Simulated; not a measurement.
**Run on GdMg3 (Fm-3m) — collinear moments without spin–orbit coupling**

Level of theory: DFT, PBE, PAW with the program's default frozen-core files, scalar-relativistic.

Command: `dft run input.yaml --threads 2 --pin off --max-ram 6144MiB --backend cpu --events-out ev --progress --plain --runs-dir out`

```yaml
crystal:
  lattice:
    - [0.0, 3.655, 3.655]
    - [3.655, 0.0, 3.655]
    - [3.655, 3.655, 0.0]
  atoms:
    - { symbol: Gd, position: [0.0, 0.0, 0.0], spin: 7.0 }
    - { symbol: Mg, position: [0.5, 0.5, 0.5] }
    - { symbol: Mg, position: [0.25, 0.25, 0.25] }
    - { symbol: Mg, position: [0.75, 0.75, 0.75] }
magnetization:
  spin_polarized: true
kpoints:
  mp_grid: { grid: [6, 6, 6] }
scf:
  occupations: { method: fermi_dirac, width: 0.025 }
hamiltonian:
  xc: pbe
  pseudopotentials: { kind: paw }
output:
  forces: true
  stress: true
  eigenvalues: true
```

The program prints:

```
Engine: dft
Pseudopotentials: kind: paw
Pseudopotential: Gd, paw, valence charge 18, recommended cutoff 420 eV (normal), Gd.paw
Pseudopotential: Mg, paw, valence charge 10, recommended cutoff 420 eV (normal), Mg.paw
Functional definition: PBE
  parameter kappa = 0.804
  parameter beta = 0.06672455060314922
  exchange = pbe_x(kappa = kappa, mu = beta*pi^2/3)
  correlation = pbe_c(beta = beta)
Crystal: 4 atoms, lattice volume = 97.654 Å³
Basis set: ecut = 420 eV, 1917 PW (Γ), exchange–correlation on 72×72×72 points (8 copies of the dense FFT grid, shifted against one another)
Bands: 33, of which v1, the nominal top of the filled ones, is band 24 counted from 1 (23 counted from 0)
Symmetry: 48 space group operations
Space group: Fm-3m (ITA 225), of the structure as read, at distance tolerance 4.6e-5 Å
Magnetic group: BNS 225.116 (UNI 1618), of the structure as read, at distance tolerance 4.6e-5 Å
k-points: 16 of 216
Non-local potential: Gd, projectors of the file, l = 0: 3, l = 1: 2, l = 2: 2, l = 3: 3
Non-local potential: Mg, projectors of the file, l = 0: 3, l = 1: 2, l = 2: 1
PAW form: soft (Blöchl's): semilocal exchange-correlation on the pseudo side does not see the compensation charge
PAW one-centre angular grid: Gd, 590 points (default); XC on 64 Gauss nodes
PAW one-centre angular grid: Mg, 110 points (default); XC on 64 Gauss nodes
Initial density: superposition of atomic densities (chi_scale 0.1, normalization cell)
Starting moments: Σ|m| = 7 μB on 1 of 4 sites
Initial wavefunctions: pseudopotential atomic-orbital guess
Functional: x = pbe(κ = 0.804, μ = 0.2195149727645171), c = pbe(β = 0.06672455060314922)
iter 1 solved again at ethr=5.92e-4 eV; its pass at ethr=3.10e-3 eV (dr2=2.84e-1 eV) is discarded
SCF iter   1: F=—  HF=-15103.852470 eV  |F-HF|=—  |Δ(HF+E_count)|=         —  Δρ=1.53e-2 (↑7.99e-3 ↓1.53e-2)  dr2=2.83e-1  dr2_m=7.54e-2  M=6.941 μB ∫|m|=7.036 μB  β_m=0.30  ethr=5.92e-4  ⟨swp⟩=1.0  Hψ=5225  notcnv=0
Mixer restart at iter 1: flushing history
[...]
SCF iter   8: F=—  HF=-15103.984831 eV  |F-HF|=—  |Δ(HF+E_count)|=   1.53e-5  Δρ=2.18e-5 (↑1.20e-5 ↓2.18e-5)  dr2=7.92e-7  dr2_m=1.34e-7  M=7.202 μB ∫|m|=7.306 μB  β_m=0.98  ethr=9.51e-9  ⟨swp⟩=2.5  Hψ=1746  notcnv=0  defer=12
SCF iter   9: F=—  HF=-15103.984832 eV  |F-HF|=—  |Δ(HF+E_count)|=   6.01e-7  Δρ=5.16e-6 (↑3.68e-6 ↓5.16e-6)  dr2=5.42e-8  dr2_m=4.10e-9  M=7.201 μB ∫|m|=7.305 μB  β_m=0.92  ethr=1.65e-9  ⟨swp⟩=2.1  Hψ=1764  notcnv=0  defer=12
SCF iter  10: F=-15103.984832 eV  HF=-15103.984832 eV  |F-HF|=9.96e-8  |Δ(HF+E_count)|=   5.43e-8  Δρ=9.71e-6 (↑1.38e-6 ↓9.71e-6)  dr2=8.39e-8  dr2_m=2.52e-8  M=7.201 μB ∫|m|=7.305 μB  ethr=1.13e-10  ⟨swp⟩=4.9  Hψ=3873  notcnv=0
SCF 1 converged in 10 iterations: F = -15103.984832 eV  dr2 = 8.39e-8
  greatest PAW one-centre occupation: 1.000 electrons in one spin orbital (limit 2), on the Mg atom at site 3 (counted from 0), in its partial waves of l = 0
SCF converged after 10 iterations
Magnetization: 7.2010 μB (27.6005 up, 20.3995 down)
Absolute magnetization: 7.3055 μB (∫|ρ↑−ρ↓|, with the PAW one-centre terms)
Spin contamination: 0.0235 ħ² per cell (⟨S²⟩ above its minimum at these occupations)
Per-site moments (μB) at R_I (Å): [(7.0447658479552855, 1.3056956759682508), (-0.027667661130967098, 1.305695675968251), (0.012687422087540914, 1.305695675968251), (0.012687422087539982, 1.3056956759682508)]
Free energy (F): -15103.984832 eV
Harris-Foulkes:  -15103.984832 eV  (|F-HF|=9.96e-8)
Internal energy: -15103.979116 eV  (E = F + TS)
E sigma→0 (E₀):  -15103.981974 eV
Entropy (-TS):   -0.005715 eV (-1.429 meV/atom)
Fermi energy:    8.064175 eV
--- Per-component energies (eV) ---
  E_band       = -1097.944345
  E_kinetic    = 627.328773
  E_local      = -6967.777575  (includes V_loc(G=0)·N_el)
  E_nonlocal   = 577.590638
  E_hartree    = 2607.735108
  E_xc         = -318.559788
  E_vxc        = -363.004005  (∫ρ·V_xc dr)
  E_paw        = -7326.779375  (= ΣΔE_a)
  E_vpaw       = -187.568657  (= ΣTr[D̂ρ^β])
  E_aug_tail   = -0.000007  (compensation charges beyond the density's cutoff)
  E_ewald      = -4303.516889
  E_smearing   = -0.005715  (= −TS)
  E_closure    = 0.000000  (closes the sum)
  Σ components = -15103.984832   (vs F -15103.984832, Δ=0.00e0)
--- Forces (eV/Å), atoms counted from 1 ---
  atom   1  Gd    -0.00000000     0.00000000     0.00000000
  atom   2  Mg     0.00000000    -0.00000000     0.00000000
  atom   3  Mg    -0.00000000    -0.00000000    -0.00000000
  atom   4  Mg     0.00000000     0.00000000     0.00000000
  max |Σ_I F_I| component: 6.94e-18 eV/Å
--- Stress (GPa, compression-positive) ---
        0.746756       0.000000       0.000000
        0.000000       0.746756      -0.000000
        0.000000       0.000000       0.746756
  P = ⅓ Tr σ = 0.7468 GPa (7.468 kbar)
--- Band table (eV; the first three rows and the last of 32) ---
  k-point 0 ↑: bands = ["-67.5035", "-67.4572", "-67.4569", "-37.2550", "-34.2562", "-34.2562", "-34.2562", "-34.2130", "-34.2130", "-34.2130", "-34.2091", "-34.2091", "-34.2091", "-14.6975", "-14.6975", "-14.6975", "1.7495", "3.2424", "3.2697", "3.2697", "3.2697", "3.2959", "3.2959", "3.2959", "7.2592", "7.2592", "7.2592", "8.7663", "8.7663", "10.2140", "10.2140", "10.2140", "10.6732"]
  k-point 1 ↑: bands = ["-67.5035", "-67.4571", "-67.4569", "-37.2550", "-34.2563", "-34.2563", "-34.2561", "-34.2128", "-34.2128", "-34.2125", "-34.2096", "-34.2093", "-34.2093", "-14.7021", "-14.6982", "-14.6982", "2.0203", "3.2450", "3.2687", "3.2718", "3.2718", "3.2925", "3.2925", "3.2960", "6.6221", "7.3309", "7.3309", "8.4606", "8.4606", "9.5922", "10.8604", "10.8604", "11.3614"]
  k-point 2 ↑: bands = ["-67.5035", "-67.4571", "-67.4569", "-37.2550", "-34.2565", "-34.2565", "-34.2560", "-34.2121", "-34.2121", "-34.2114", "-34.2107", "-34.2097", "-34.2097", "-14.7112", "-14.6995", "-14.6995", "2.7946", "3.2500", "3.2673", "3.2756", "3.2756", "3.2866", "3.2866", "3.2963", "5.3477", "7.2348", "7.2348", "8.6864", "8.6864", "9.0015", "10.3783", "10.8272", "10.8272"]
  k-point 15 ↓: bands = ["-67.5102", "-67.4562", "-67.4562", "-34.2655", "-34.2640", "-34.2632", "-34.2293", "-34.2121", "-34.2103", "-34.2095", "-34.2089", "-34.2088", "-34.1358", "-12.4458", "-12.4370", "-12.4328", "4.7784", "5.1552", "5.6313", "6.3779", "8.1455", "8.3857", "8.4575", "8.4652", "8.4676", "8.4740", "8.4835", "8.8185", "9.5733", "9.8740", "10.3861", "10.9388", "13.2163"]
```

Site moments (μB): Gd1 7.04, Mg2 -0.03, Mg3 0.01, Mg4 0.01. Cell moment 7.20 μB.

The magnetic group in the log treats spin as a scalar label, without spin–orbit coupling.

Without U a semilocal functional puts the f levels too near the Fermi level, which can change moments and the order of magnetic states; site and cell moments are spin moments. With open f shells a run can end in a state that isn't the lowest. None of this fixes the real material's magnetic order: only patterns that fit the cell were computed, at zero temperature, with a functional that can overstate moments.

It took 4.4 s on 2 threads of Arm Neoverse V1, with other jobs on the host, peak memory 0.43 GiB.
